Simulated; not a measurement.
SnAs: levels along high-symmetry lines

```
CELL_PARAMETERS angstrom
0.00000 2.87687 2.87687
2.87687 0.00000 2.87687
2.87687 2.87687 0.00000
ATOMIC_POSITIONS crystal
Sn 0.50000 0.50000 0.50000
As 0.00000 0.00000 0.00000
```

Atom numbers follow the list: Sn1, As2.

The cell is the one relaxed in the Materials Project (mp-2182), not relaxed further here; entries there can be hypothetical.

No spin–orbit coupling, which matters for the heavy atoms here.

Method: DFT, PBE, all-electron LAPW, scalar-relativistic.

Sampling and basis: a Γ-centred 11×11×11 k mesh, Fermi–Dirac smearing of 0.03 eV, basis error target 1 meV/atom, no spin polarisation.

Points in fractions of the reciprocal vectors of this cell: Γ (0, 0, 0), X (0.5, 0, 0.5), U (0.625, 0.25, 0.625), K (0.375, 0.375, 0.75), L (0.5, 0.5, 0.5), W (0.5, 0.25, 0.75). The path joins them by straight lines in the order Γ–X–U–K–Γ–L–W–X; legs that retrace an earlier one aren't tabulated. Energies are in eV from the Fermi level.

Question: Is there a gap?

Answer: none: with an odd electron count and no spin polarisation the bands can't all be full, a metal in this set-up (spin order or a larger cell could open a gap).

Question: List the levels between -20 and 2 eV at the symmetry points.

Answer: 
Γ: -13.10, -2.81, -1.12 (×3)
X: -10.55, -5.75, -5.58, -3.28 (×2)
U: -10.46, -7.17, -5.24, -2.66, -1.83
K: -10.46, -7.17, -5.24, -2.66, -1.83
L: -11.08, -8.44, -0.66 (×2), 0.83, 1.34 (×2)
W: -10.36, -7.05, -4.78 (×2), 0.82

The run behind this (2 atoms in its input) took 38 s of wall time on one thread (processor not recorded). The program was a development build.
